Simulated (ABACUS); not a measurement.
# ZrC (Fm-3m) in ABACUS: reference runs, part 2 of 2

ABACUS 3.10.1. Earlier steps stand in the parts before.

### Step 5. Equation of state, PBE, 13.23 Å³/atom

Input file INPUT:

```
INPUT_PARAMETERS
suffix              ZrC
calculation         scf
basis_type          pw
pseudo_dir          ./
symmetry            1
dft_functional      pbe
ecutwfc             82
pseudo_rcut         10
nspin               1
nbands              12
ks_solver           dav
smearing_method     fd
smearing_sigma      0.00367493
scf_thr             1e-08
scf_nmax            100
mixing_type         broyden
mixing_beta         0.7
cal_force           1
cal_stress          1
kpar                4
```

Input file STRU:

```
ATOMIC_SPECIES
Zr 91.2240 Zr.upf
C 12.0110 C.upf

LATTICE_CONSTANT
1.8897261246

LATTICE_VECTORS
0.0000000000 2.3650000000 2.3650000000
2.3650000000 0.0000000000 2.3650000000
2.3650000000 2.3650000000 0.0000000000

ATOMIC_POSITIONS
Direct

Zr
0.0
1
0.5000000000 0.5000000000 0.5000000000 1 1 1

C
0.0
1
0.0000000000 0.0000000000 0.0000000000 1 1 1
```

Input file KPT:

```
K_POINTS
0
Gamma
10 10 10 0 0 0
```

Potentials or basis: PseudoDojo NC SR 0.4.1 PBE standard, plane waves.

Started as:

```
$ OMP_NUM_THREADS=1 mpirun -np 4 abacus > log
```

running log:

```text
ABACUS v3.10.1

               Atomic-orbital Based Ab-initio Computation at UStc

 ------------------------------------------------------------------------------------

 READING GENERAL INFORMATION
                           global_out_dir = OUT.ZrC/
                           global_in_card = INPUT
                               pseudo_dir = ./
                              orbital_dir =
                                    DSIZE = 4
                                    GSIZE = 1

 READING UNITCELL INFORMATION
                                    ntype = 2
                  lattice constant (Bohr) = 1.88973
              lattice constant (Angstrom) = 1

 READING ATOM TYPE 1
                               atom label = Zr
                      L=0, number of zeta = 1
                      L=1, number of zeta = 1
                      L=2, number of zeta = 1
             number of atom for this type = 1

 READING ATOM TYPE 2
                               atom label = C
                      L=0, number of zeta = 1
                      L=1, number of zeta = 1
                      L=2, number of zeta = 1
             number of atom for this type = 1

                        TOTAL ATOM NUMBER = 2
DIRECT COORDINATES
    atom                   x                   y                   z     mag                  vx                  vy                  vz
taud_Zr1            0.5000000000        0.5000000000        0.5000000000  0.0000        0.0000000000        0.0000000000        0.0000000000
taud_C1            0.0000000000        0.0000000000        0.0000000000  0.0000        0.0000000000        0.0000000000        0.0000000000

                          Volume (Bohr^3) = 178.534
                             Volume (A^3) = 26.4559

 Lattice vectors: (Cartesian coordinate: in unit of a_0)
                   +0              +2.365              +2.365
               +2.365                  +0              +2.365
               +2.365              +2.365                  +0
 Reciprocal vectors: (Cartesian coordinate: in unit of 2 pi/a_0)
            -0.211416           +0.211416           +0.211416
            +0.211416           -0.211416           +0.211416
            +0.211416           +0.211416           -0.211416
 The esolver type has been set to : ksdft_pw

                PAO radial cut off (Bohr) = 10

 Read in pseudopotential file is Zr.upf
                     pseudopotential type = NC
          exchange-correlation functional = PBE
                 nonlocal core correction = 1
                        valence electrons = 12
                                     lmax = 2
                           number of zeta = 4
                     number of projectors = 6
                           L of projector = 0
[... 5 lines left out ...]
                PAO radial cut off (Bohr) = 10

 Read in pseudopotential file is C.upf
                     pseudopotential type = NC
          exchange-correlation functional = PBE
                 nonlocal core correction = 1
                        valence electrons = 4
                                     lmax = 1
                           number of zeta = 2
                     number of projectors = 4
                           L of projector = 0
                           L of projector = 0
                           L of projector = 1
                           L of projector = 1
     initial pseudo atomic orbital number = 14

 SETUP THE ELECTRONS NUMBER
            electron number of element Zr = 12
      total electron number of element Zr = 12
             electron number of element C = 4
       total electron number of element C = 4
            AUTOSET number of electrons:  = 16
                           occupied bands = 8
                                   NBANDS = 12
                                   NLOCAL = 18

[... 117 lines left out ...]
           k-point number in this process = 12
       minimum distributed K point number = 11
[... stars of the k points ...]

[... K-POINTS CARTESIAN COORDINATES: 12 rows ...]

[... K-POINTS DIRECT COORDINATES: 12 rows ...]

 SETUP PLANE WAVES FOR WAVE FUNCTIONS
     energy cutoff for wavefunc (unit:Ry) = 82
              fft grid for wave functions = [ 40, 40, 40 ]
                    number of plane waves = 2733
                         number of sticks = 253

 PARALLEL PW FOR WAVE FUNCTIONS
     PROC   COLUMNS(POT)             PW
        1            253           2733
 --------------- sum -------------------
        1            253           2733

 SETUP NONLOCAL PSEUDOPOTENTIALS IN PLANE WAVE BASIS
 Zr non-local projectors:
 projector 1 L=0
 projector 2 L=0
 projector 3 L=1
 projector 4 L=1
 projector 5 L=2
 projector 6 L=2
 C non-local projectors:
 projector 1 L=0
 projector 2 L=0
 projector 3 L=1
 projector 4 L=1
      TOTAL NUMBER OF NONLOCAL PROJECTORS = 26

 Init Non-Local PseudoPotential table :
 Init Non-Local-Pseudopotential done.

                                     npwx = 2252

 Make real space PAO into reciprocal space.
       max mesh points in Pseudopotential = 1001
     dq(describe PAO in reciprocal space) = 0.01
                                    max q = 1091

 number of pseudo atomic orbitals for Zr is 4
WARNING: norm of atomic wavefunction # 3 of atomic type Zr is 0.999918, renormalized
WARNING: norm of atomic wavefunction # 4 of atomic type Zr is 0.999492, renormalized

 number of pseudo atomic orbitals for C is 2
WARNING: norm of atomic wavefunction # 2 of atomic type C is 0.999989, renormalized

 -------------------------------------------
 SELF-CONSISTENT
 -------------------------------------------
                                 init_chg = atomic

 PW ALGORITHM --------------- ION=   1  ELEC=   1--------------------------------

 Density error is 0.609950677043
                          Error Threshold = 0.01
----------------------------------------------------------
     Energy           Rydberg                 eV
----------------------------------------------------------
 E_KohnSham     -113.1330933883      -1539.2547024469
 E_Harris       -114.6065355279      -1559.3019112183
 E_Fermi        0.9995154226         13.5991049868
----------------------------------------------------------
[... 75 lines left out ...]
 Density error is 4.63247023636e-09
                          Error Threshold = 2.62186781815e-10
----------------------------------------------------------
     Energy           Rydberg                 eV
----------------------------------------------------------
 E_KohnSham     -113.4156941335      -1543.0996828406
 E_KS(sigma->0) -113.4155994306      -1543.0983943413
 E_Harris       -113.4156277288      -1543.0987793592
 E_band         -3.8539737701        -52.4360032152
 E_one_elec     -8.0757374280        -109.8760445731
 E_Hartree      12.7513578824        173.4911244383
 E_xc           -24.3168635339       -330.8479015500
 E_Ewald        -93.7742616481       -1275.8642841572
 E_entropy(-TS) -0.0001894058        -0.0025769985
 E_descf        0.0000000000         0.0000000000
 E_exx          0.0000000000         0.0000000000
 E_Fermi        1.0785641286         14.6746178072
----------------------------------------------------------

 charge density convergence is achieved
 final etot is -1543.0996828 eV
 EFERMI = 14.674617807 eV

 STATE ENERGY(eV) AND OCCUPATIONS    NSPIN == 1
 1/12 kpoint (Cartesian) = 0.0000 0.0000 0.0000 (2229 pws)
       1       -33.5276     0.00200000
       2       -11.2525     0.00200000
       3       -11.2525     0.00200000
       4       -11.2525     0.00200000
       5        3.41563     0.00200000
       6        15.6014    1.78380e-11
       7        15.7493    9.26320e-13
       8        15.7493    9.26320e-13
       9        15.7493    9.26320e-13
      10        17.4249    2.58618e-27
      11        17.4249    2.58618e-27
      12        21.7510    6.86685e-65
[... 57 lines left out ...]
 6/12 kpoint (Cartesian) = 0.10571 0.10571 0.10571 (2252 pws)
       1       -33.4346     0.00800000
       2       -12.0474     0.00800000
       3       -11.3269     0.00800000
       4       -11.3269     0.00800000
       5        6.40024     0.00800000
       6        9.43537     0.00800000
       7        11.7873     0.00800000
       8        11.7873     0.00800000
       9        19.0560    7.03450e-41
      10        19.0560    7.03450e-41
      11        19.8692    6.07029e-48
      12        21.1435    5.18829e-59

[... levels at 6 further k points ...]

------------------------------------------------------------------------------------------
 TOTAL-FORCE (eV/Angstrom)
------------------------------------------------------------------------------------------
                       Zr1         0.0000000000         0.0000000000         0.0000000000
                        C1         0.0000000000         0.0000000000         0.0000000000
------------------------------------------------------------------------------------------

----------------------------------------------------------------
 TOTAL-STRESS (KBAR)
----------------------------------------------------------------
       -28.0427743736         0.0000000000        -0.0000000000
         0.0000000000       -28.0427743736        -0.0000000000
         0.0000000000        -0.0000000000       -28.0427743736
----------------------------------------------------------------
 TOTAL-PRESSURE: -28.042774 KBAR

 --------------------------------------------
 !FINAL_ETOT_IS -1543.0996828405889119 eV
 --------------------------------------------
```

What came out:

* Free energy: -1543.0997 eV
* Pressure: -2.8 GPa
* Band gap on the k mesh: none (metal or under the smearing width)

### Step 6. Equation of state, PBE, 13.49 Å³/atom (volume scaled by 1.02)

INPUT is that of step 5.

Edit STRU of step 5 so:

```diff
@@ -8,5 +8,5 @@
 LATTICE_VECTORS
-0.0000000000 2.3650000000 2.3650000000
-2.3650000000 0.0000000000 2.3650000000
-2.3650000000 2.3650000000 0.0000000000
+0.0000000000 2.3806627081 2.3806627081
+2.3806627081 0.0000000000 2.3806627081
+2.3806627081 2.3806627081 0.0000000000
```

KPT is that of step 5.

Potentials or basis: PseudoDojo NC SR 0.4.1 PBE standard, plane waves.

Started as:

```
$ OMP_NUM_THREADS=1 mpirun -np 4 abacus > log
```

It converged, with:

```
Free energy            : -1543.0839 eV
Pressure               : -6.8 GPa
Band gap on the k mesh : none (metal or under the smearing width)
```

### Step 7. Equation of state, PBE, 13.76 Å³/atom (volume scaled by 1.04)

INPUT is that of step 6.

Edit STRU of step 6 so:

```diff
@@ -8,5 +8,5 @@
 LATTICE_VECTORS
-0.0000000000 2.3806627081 2.3806627081
-2.3806627081 0.0000000000 2.3806627081
-2.3806627081 2.3806627081 0.0000000000
+0.0000000000 2.3961219900 2.3961219900
+2.3961219900 0.0000000000 2.3961219900
+2.3961219900 2.3961219900 0.0000000000
```

KPT is that of step 6.

Started as:

```
$ OMP_NUM_THREADS=1 mpirun -np 4 abacus > log
```

Results (log left out):

```yaml
Free_energy: -1543.0556 eV
Pressure: -10.4 GPa
Band_gap_on_the_k_mesh: none (metal or under the smearing width)
```

### Step 8. Equation of state, PBE, 14.02 Å³/atom (volume scaled by 1.06)

INPUT is that of step 7.

Edit STRU of step 7 so:

```diff
@@ -8,5 +8,5 @@
 LATTICE_VECTORS
-0.0000000000 2.3961219900 2.3961219900
-2.3961219900 0.0000000000 2.3961219900
-2.3961219900 2.3961219900 0.0000000000
+0.0000000000 2.4113843250 2.4113843250
+2.4113843250 0.0000000000 2.4113843250
+2.4113843250 2.4113843250 0.0000000000
```

KPT is that of step 7.

Started as:

```
$ OMP_NUM_THREADS=1 mpirun -np 4 abacus > log
```

It converged, with:

```yaml
Free_energy: -1543.0159 eV
Pressure: -13.7 GPa
Band_gap_on_the_k_mesh: none (metal or under the smearing width)
```

### Step 9. Equation of state, PBE

Potentials or basis: PseudoDojo NC SR 0.4.1 PBE standard, plane waves.

This step only gathers the single runs of the series.

Results:

```
Equilibrium volume                      : 13.06 Å³/atom
Bulk modulus                            : 222 GPa
Pressure derivative of the bulk modulus : 4.1
```

Energy against volume, from the lowest point:
| volume (Å³/atom) | energy (meV/atom) |
| --- | --- |
| 12.434 | 22.08 |
| 12.699 | 6.77 |
| 12.963 | 0.00 |
| 13.228 | 0.94 |
| 13.493 | 8.82 |
| 13.757 | 22.99 |
| 14.022 | 42.83 |

### Step 10. Single point, PBE

INPUT is that of step 8.

Edit STRU of step 8 so:

```diff
@@ -8,5 +8,5 @@
 LATTICE_VECTORS
-0.0000000000 2.4113843250 2.4113843250
-2.4113843250 0.0000000000 2.4113843250
-2.4113843250 2.4113843250 0.0000000000
+0.0000000000 2.3650000000 2.3650000000
+2.3650000000 0.0000000000 2.3650000000
+2.3650000000 2.3650000000 0.0000000000
```

KPT is that of step 8.

Started as:

```
$ OMP_NUM_THREADS=1 mpirun -np 4 abacus > log
```

It converged, with:

```
Free energy            : -1543.0997 eV
Pressure               : -2.8 GPa
Band gap on the k mesh : none (metal or under the smearing width)
```

Levels at points of the mesh, in eV from the Fermi level:
```tsv
k point	band 4	band 5	band 6	band 7	band 8	band 9	band 10	band 11	band 12
(0.00, 0.00, 0.00)	-25.93	-11.26	0.93	1.07	1.07	1.07	2.75	2.75	7.08
(0.50, 0.50, 0.50)	-26.00	-8.27	-5.24	-2.89	-2.89	4.38	4.38	5.19	6.47
(0.50, 0.50, 0.00)	-26.19	-10.08	-2.11	-1.71	0.03	0.03	4.34	5.51	5.51
```

### Step 11. Single point, PBE (atoms moved at random, drawn with an rms of 0.05 Å)

Edit INPUT of step 10 so:

```diff
@@ -20,2 +20,4 @@
 cal_stress          1
-kpar                4
+out_chg             1
+out_pot             2
+out_elf             1
```

Edit STRU of step 10 so:

```diff
@@ -18,3 +18,3 @@
 1
-0.5000000000 0.5000000000 0.5000000000 1 1 1
+0.4901410000 0.4959120000 0.5064160000 1 1 1
 
@@ -23,2 +23,2 @@
 1
-0.0000000000 0.0000000000 0.0000000000 1 1 1
+-0.0109390000 -0.0047220000 0.0215780000 1 1 1
```

KPT is that of step 10.

Potentials or basis: PseudoDojo NC SR 0.4.1 PBE standard, plane waves.

Started as:

```
$ OMP_NUM_THREADS=1 mpirun -np 4 abacus > log
```

running log:

```text
ABACUS v3.10.1

               Atomic-orbital Based Ab-initio Computation at UStc

 ------------------------------------------------------------------------------------

 READING GENERAL INFORMATION
                           global_out_dir = OUT.ZrC/
                           global_in_card = INPUT
                               pseudo_dir = ./
                              orbital_dir =
                                    DSIZE = 4
                                    GSIZE = 1

 READING UNITCELL INFORMATION
                                    ntype = 2
                  lattice constant (Bohr) = 1.88973
              lattice constant (Angstrom) = 1

 READING ATOM TYPE 1
                               atom label = Zr
                      L=0, number of zeta = 1
                      L=1, number of zeta = 1
                      L=2, number of zeta = 1
             number of atom for this type = 1

 READING ATOM TYPE 2
                               atom label = C
                      L=0, number of zeta = 1
                      L=1, number of zeta = 1
                      L=2, number of zeta = 1
             number of atom for this type = 1

                        TOTAL ATOM NUMBER = 2
DIRECT COORDINATES
[... 340 lines left out ...]
 E_exx          0.0000000000         0.0000000000
 E_Fermi        1.0796520845         14.6894202071
----------------------------------------------------------

 charge density convergence is achieved
 final etot is -1543.0920695 eV
 EFERMI = 14.689420207 eV
The vacuum level is 10.354626373 eV

 STATE ENERGY(eV) AND OCCUPATIONS    NSPIN == 1
 1/504 kpoint (Cartesian) = 0.0000 0.0000 0.0000 (560 pws)
       1       -33.5279     0.00200000
       2       -11.2535     0.00200000
       3       -11.2534     0.00200000
       4       -11.2530     0.00200000
       5        3.41852     0.00200000
       6        15.3797    2.02137e-09
       7        15.4005    1.33379e-09
       8        15.5467    7.16040e-11
       9        15.7505    1.21556e-12
      10        15.9463    2.42134e-14
      11        15.9733    1.41130e-14
      12        17.4480    2.18819e-27
[... 57 lines left out ...]
 6/504 kpoint (Cartesian) = -0.10571 0.10571 0.10571 (549 pws)
       1       -33.4348     0.00200000
       2       -12.0489     0.00200000
       3       -11.3278     0.00200000
       4       -11.3278     0.00200000
       5        6.40050     0.00200000
       6        9.43817     0.00200000
       7        11.7918     0.00200000
       8        11.7985     0.00200000
       9        19.0492    2.70488e-41
      10        19.0527    2.52336e-41
      11        19.8658    2.18671e-48
      12        21.1178    2.91792e-59

[... levels at 498 further k points ...]

------------------------------------------------------------------------------------------
 TOTAL-FORCE (eV/Angstrom)
------------------------------------------------------------------------------------------
                       Zr1         0.2212315493         0.2146119438        -0.0265933708
                        C1        -0.2212315493        -0.2146119438         0.0265933708
------------------------------------------------------------------------------------------

----------------------------------------------------------------
 TOTAL-STRESS (KBAR)
----------------------------------------------------------------
       -25.2958043280        -1.4475479698         0.1746427158
        -1.4475479698       -25.4692706167         0.1689925610
         0.1746427158         0.1689925610       -27.9343178938
----------------------------------------------------------------
 TOTAL-PRESSURE: -26.233131 KBAR

 --------------------------------------------
 !FINAL_ETOT_IS -1543.0920694755543536 eV
 --------------------------------------------
```

What came out:

```
Free energy            : -1543.0921 eV
Pressure               : -2.6 GPa
Largest force          : 0.309 eV/Å
Band gap on the k mesh : none (metal or under the smearing width)
```

Forces in eV/Å, atoms in the order of the input:
```
Zr   0.221  0.215 -0.027
C   -0.221 -0.215  0.027
```

Stress tensor (GPa, compression positive):
```
-2.53 -0.14  0.02
-0.14 -2.55  0.02
 0.02  0.02 -2.79
```

Levels at points of the mesh, in eV from the Fermi level:
```tsv
k point	band 6	band 7	band 8	band 9	band 10	band 11
(0.00, 0.00, 0.00)	0.69	0.71	0.86	1.06	1.26	1.28
(0.50, 0.00, 0.00)	-5.25	-2.90	-2.89	4.36	4.36	5.18
(0.00, 0.50, 0.00)	-5.25	-2.90	-2.89	4.36	4.36	5.18
(0.50, 0.50, 0.00)	-2.12	-1.77	0.01	0.07	4.34	5.49
(0.00, 0.00, 0.50)	-5.25	-2.90	-2.90	4.36	4.37	5.18
(0.50, 0.00, 0.50)	-2.12	-1.75	0.01	0.04	4.34	5.49
(0.00, 0.50, 0.50)	-2.12	-1.75	0.01	0.04	4.34	5.49
(0.50, 0.50, 0.50)	-5.25	-2.90	-2.90	4.36	4.37	5.18
```

### Step 12. Summary

| task | cell | gap on the mesh (eV) | pressure (GPa) |
| --- | --- | --- | --- |
| equation of state | as given | - | - |
| single point | as given | none | -2.8 |
| single point | atoms moved at random, drawn with an rms of 0.05 Å | none | -2.6 |

Alike in all rows: level PBE; potentials or basis PseudoDojo NC SR 0.4.1 PBE standard, plane waves; no spin polarisation; k mesh 10 × 10 × 10; cutoff (eV) 1116; smearing fermi-dirac 0.05 eV.

Absolute energies hang on the potentials; compare differences alone.
